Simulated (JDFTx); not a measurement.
# Al2O3 (Corundum) (P1) in JDFTx: single point with PBEsol

Aim: the single point of Al2O3 (Corundum) with PBEsol.

All numbers are computed with JDFTx 1.7.0 (patched build); they aren't measurements. Logs are shortened: lines on timing, memory, paths and dates and some standing lists are left out, and cuts for length are marked. The log counts tension as positive stress, the text compression.

## 1. The cell of the first run

The typed cell holds 10 atoms: a = 5.130 Å, b = 5.130 Å, c = 5.130 Å, α = 55.29°, β = 55.29°, γ = 55.29°.

## 2. Single point, PBEsol (atoms moved at random, drawn with an rms of 0.05 Å)

Input file Al2O3.in:

```
lattice \
    4.4980206081    -4.4980206081     0.0000000000 \
    2.5969334089     2.5969334089    -5.1938668179 \
    8.1860416085     8.1860416085     8.1860416085
coords-type Lattice
ion Al     0.8459870000     0.8545960000     0.8539410000 1
ion Al     0.6474350000     0.6467440000     0.6524190000 1
ion Al     0.1545920000     0.1515700000     0.1403040000 1
ion Al     0.3512580000     0.3515790000     0.3580140000 1
ion O      0.0618300000     0.7443250000     0.4408120000 1
ion O      0.7563880000     0.4498990000     0.0570240000 1
ion O      0.4539140000     0.0528170000     0.7552610000 1
ion O      0.9232460000     0.2569970000     0.5637070000 1
ion O      0.2416740000     0.5552870000     0.9529980000 1
ion O      0.5496100000     0.9540840000     0.2504080000 1

ion-species pseudo/Al.upf
ion-species pseudo/O.upf
elec-cutoff 42 336
elec-ex-corr gga-PBEsol
kpoint-folding 7 7 7
elec-smearing Fermi 0.0018374661
elec-n-bands 32
electronic-SCF nIterations 100 energyDiffThreshold 1e-09
electronic-minimize nIterations 30 energyDiffThreshold 1e-7
converge-empty-states yes
forces-output-coords Cartesian

dump-name run.$VAR
dump End Ecomponents EigStats BandEigs Kpoints Forces Stress
```

Potentials or basis: PseudoDojo-SR-PBEsol-0.4.1-standard with smoothed tails.

Run with:

```
$ jdftx -c 1 -i Al2O3.in -o Al2O3.out
```

Standard output:

```text
*************** JDFTx 1.7.0 (patched build) ***************

Input parsed successfully to the following command list (including defaults):
[... the input with its defaults ...]

---------- Setting up symmetries ----------

Non-trivial transmission matrix:
[   1   0   0  ]
[  -1   1   0  ]
[   0  -1   1  ]
with reduced lattice vectors:
[      8.996041     -4.498021      0.000000  ]
[      0.000000      7.790800     -5.193867  ]
[      0.000000      0.000000      8.186042  ]

Found 12 point-group symmetries of the bravais lattice
Found 1 space-group symmetries with basis
Applied RMS atom displacement 0 bohrs to make symmetries exact.

---------- Initializing the Grid ----------
R =
[      4.49802     -4.49802            0  ]
[      2.59693      2.59693     -5.19387  ]
[      8.18604      8.18604      8.18604  ]
unit cell volume = 573.73
G =
[   0.698439   0.403244    0.25585  ]
[  -0.698439   0.403244    0.25585  ]
[ -7.58399e-18  -0.806488    0.25585  ]
Minimum fftbox size, Smin = [  80  80  80  ]
Chosen fftbox size, S = [  80  80  80  ]

---------- Initializing tighter grid for wavefunction operations ----------
R =
[      4.49802     -4.49802            0  ]
[      2.59693      2.59693     -5.19387  ]
[      8.18604      8.18604      8.18604  ]
unit cell volume = 573.73
G =
[   0.698439   0.403244    0.25585  ]
[  -0.698439   0.403244    0.25585  ]
[ -7.58399e-18  -0.806488    0.25585  ]
Minimum fftbox size, Smin = [  60  60  60  ]
Chosen fftbox size, S = [  60  60  60  ]

---------- Exchange Correlation functional ----------
Initalized PBEsol GGA exchange.
Initalized PBEsol GGA correlation.

---------- Setting up pseudopotentials ----------
Width of ionic core gaussian charges (only for fluid interactions / plotting) set to 0

Reading pseudopotential file 'pseudo/Al.upf':
  'Al' pseudopotential, 'PBESOL' functional
  Generated using ONCVPSP code by D. R. Hamann
  3 valence electrons, 2 orbitals, 6 projectors, 1001 radial grid points, with lMax = 2
    3S    l: 0   occupation:  2.0   eigenvalue: -0.283523
    3P    l: 1   occupation:  1.0   eigenvalue: -0.098840
  Core radius for overlap checks: 1.74 bohrs.

Reading pseudopotential file 'pseudo/O.upf':
  'O' pseudopotential, 'PBESOL' functional
  Generated using ONCVPSP code by D. R. Hamann
  6 valence electrons, 2 orbitals, 5 projectors, 936 radial grid points, with lMax = 2
[... 41 lines left out ...]
	FillingsUpdate:  mu: +0.371203091  nElectrons: 48.000000
SCF: Cycle:  0   F: -104.858226720165135   dF: -4.204e-01   |Residual|: 3.983e-01   |deigs|: 3.479e-02
	FillingsUpdate:  mu: +0.328758915  nElectrons: 48.000000
SCF: Cycle:  1   F: -104.950953445790020   dF: -9.273e-02   |Residual|: 8.201e-02   |deigs|: 3.037e-02
	FillingsUpdate:  mu: +0.324291902  nElectrons: 48.000000
SCF: Cycle:  2   F: -104.953785821348021   dF: -2.832e-03   |Residual|: 2.775e-02   |deigs|: 3.043e-03
	FillingsUpdate:  mu: +0.329236041  nElectrons: 48.000000
SCF: Cycle:  3   F: -104.954186334691940   dF: -4.005e-04   |Residual|: 1.342e-02   |deigs|: 4.122e-03
	FillingsUpdate:  mu: +0.327893185  nElectrons: 48.000000
SCF: Cycle:  4   F: -104.954282781449393   dF: -9.645e-05   |Residual|: 2.758e-03   |deigs|: 1.074e-03
	FillingsUpdate:  mu: +0.327921673  nElectrons: 48.000000
SCF: Cycle:  5   F: -104.954284206550994   dF: -1.425e-06   |Residual|: 1.944e-03   |deigs|: 1.584e-04
	FillingsUpdate:  mu: +0.328197514  nElectrons: 48.000000
SCF: Cycle:  6   F: -104.954286902604778   dF: -2.696e-06   |Residual|: 2.922e-04   |deigs|: 2.373e-04
	FillingsUpdate:  mu: +0.328245782  nElectrons: 48.000000
SCF: Cycle:  7   F: -104.954287175099225   dF: -2.725e-07   |Residual|: 2.074e-04   |deigs|: 1.077e-04
	FillingsUpdate:  mu: +0.328227132  nElectrons: 48.000000
SCF: Cycle:  8   F: -104.954287272311049   dF: -9.721e-08   |Residual|: 1.041e-04   |deigs|: 7.946e-05
	FillingsUpdate:  mu: +0.328214805  nElectrons: 48.000000
SCF: Cycle:  9   F: -104.954287311749880   dF: -3.944e-08   |Residual|: 2.451e-05   |deigs|: 8.967e-05
	FillingsUpdate:  mu: +0.328213319  nElectrons: 48.000000
SCF: Cycle: 10   F: -104.954287326183916   dF: -1.443e-08   |Residual|: 6.189e-06   |deigs|: 7.577e-05
	FillingsUpdate:  mu: +0.328213077  nElectrons: 48.000000
SCF: Cycle: 11   F: -104.954287333025164   dF: -6.841e-09   |Residual|: 7.999e-06   |deigs|: 9.593e-05
	FillingsUpdate:  mu: +0.328213652  nElectrons: 48.000000
SCF: Cycle: 12   F: -104.954287335592383   dF: -2.567e-09   |Residual|: 5.182e-06   |deigs|: 6.801e-05
	FillingsUpdate:  mu: +0.328214646  nElectrons: 48.000000
SCF: Cycle: 13   F: -104.954287336798600   dF: -1.206e-09   |Residual|: 2.397e-06   |deigs|: 7.199e-05
	FillingsUpdate:  mu: +0.328214216  nElectrons: 48.000000
SCF: Cycle: 14   F: -104.954287337287383   dF: -4.888e-10   |Residual|: 1.789e-06   |deigs|: 5.830e-05
	FillingsUpdate:  mu: +0.328214276  nElectrons: 48.000000
SCF: Cycle: 15   F: -104.954287337510877   dF: -2.235e-10   |Residual|: 1.569e-06   |deigs|: 5.334e-05
SCF: Converged (|Delta E|<1.000000e-09 for 2 iters).

Setting wave functions to eigenvectors of Hamiltonian
Converging empty states (this may take a while):
EmptyStates: None of the convergence criteria satisfied.
|deigs|: 6.616e-04

# Stress tensor in Cartesian coordinates [Eh/a0^3]:
[ -9.84266e-05 -1.18642e-05  2.80953e-05  ]
[ -1.18642e-05 -1.91646e-05  2.11848e-05  ]
[  2.80953e-05  2.11848e-05  -4.6506e-05  ]

# Ionic positions in lattice coordinates:
ion Al   0.845987000000000   0.854596000000000   0.853941000000000 1
ion Al   0.647435000000000   0.646744000000000   0.652419000000000 1
ion Al   0.154592000000000   0.151570000000000   0.140304000000000 1
ion Al   0.351258000000000   0.351579000000000   0.358014000000000 1
ion O   0.061830000000000   0.744325000000000   0.440812000000000 1
ion O   0.756388000000000   0.449899000000000   0.057024000000000 1
ion O   0.453914000000000   0.052817000000000   0.755261000000000 1
ion O   0.923246000000000   0.256997000000000   0.563707000000000 1
ion O   0.241674000000000   0.555287000000000   0.952998000000000 1
ion O   0.549610000000000   0.954084000000000   0.250408000000000 1

# Forces in Cartesian coordinates:
force Al   0.007686039721136   0.002319502676480   0.008779221754784 1
force Al  -0.005777378904375   0.000249791157445  -0.002717038256260 1
force Al  -0.004776556862695  -0.017728666947099   0.004440929150236 1
force Al   0.004330633095701   0.005190040550702  -0.003756660340773 1
force O  -0.012122297314746   0.000480090827569   0.009177802614032 1
force O  -0.004269249591088  -0.008474279883427  -0.017648245712276 1
force O  -0.008954144985061   0.007102188909024  -0.021522511737021 1
force O   0.019240575866422   0.007522998552472   0.007299116056215 1
force O   0.000973877670524   0.013318823202643   0.009198360842548 1
force O   0.003669457012242  -0.009977115315348   0.006747182002087 1

# Energy components:
   Eewald =      -87.9976668774918949
       EH =       26.4729426176534304
     Eloc =      -74.5917485636927040
      Enl =      -14.6889889239984317
      Exc =      -29.8127564881155003
 Exc_core =        3.8846269681204832
       KE =       71.7793039300138389
-------------------------------------
     Etot =     -104.9542873375108059
       TS =        0.0000000000000719
-------------------------------------
        F =     -104.9542873375108769

IonicMinimize: Iter:   0  F: -104.954287337510877  |grad|_K:  9.535e-03
IonicMinimize: None of the convergence criteria satisfied after 0 iterations.

#--- Lowdin population analysis ---
# oxidation-state Al +1.244 +1.242 +1.248 +1.243
# oxidation-state O -0.766 -0.766 -0.770 -0.768 -0.766 -0.765

Dumping 'run.eigStats' ...
	eMin: -0.424649 at state 0 ( [ +0.000000 +0.000000 +0.000000 ] spin 0 )
	HOMO: +0.283514 at state 0 ( [ +0.000000 +0.000000 +0.000000 ] spin 0 )
	mu  : +0.328215
	LUMO: +0.504899 at state 0 ( [ +0.000000 +0.000000 +0.000000 ] spin 0 )
	eMax: +0.747800 at state 132 ( [ +0.428571 +0.142857 +0.285714 ] spin 0 )
	HOMO-LUMO gap: +0.221385
	Optical gap  : +0.221385 at state 0 ( [ +0.000000 +0.000000 +0.000000 ] spin 0 )
WARNING: the last solve of the electrons (or of bands or displaced states from it) ended unconverged.
Done!
[note: mu as printed may lie anywhere between the filled and the empty levels]
```

It took 66 min on 1 thread of Arm Neoverse V1, shared host; peak memory 3.7 GiB.

What came out:

```
Free energy            : -2855.9517 eV
Pressure               : 1.6 GPa
Largest force          : 1.253 eV/Å
Band gap on the k mesh : 6.02 eV, direct
Loewdin charges        : Al +1.24, +1.25; O -0.77 e
```

Forces on the atoms (eV/Å):
```
Al   0.395  0.119  0.451
Al  -0.297  0.013 -0.140
Al  -0.246 -0.912  0.228
Al   0.223  0.267 -0.193
O   -0.623  0.025  0.472
O   -0.220 -0.436 -0.908
O   -0.460  0.365 -1.107
O    0.989  0.387  0.375
O    0.050  0.685  0.473
O    0.189 -0.513  0.347
```

Stress tensor (GPa, compression positive):
```
 2.90  0.35 -0.83
 0.35  0.56 -0.62
-0.83 -0.62  1.37
```

Levels at points of the mesh, in eV from the valence-band top:
```
           k point  band 21  band 22  band 23  band 24
(0.00, 0.00, 0.00)    -0.52    -0.26    -0.12     0.00
```

Caveat: the empty levels aren't tightly converged; an odd mesh through Γ misses points on the zone boundary, where band edges often lie.
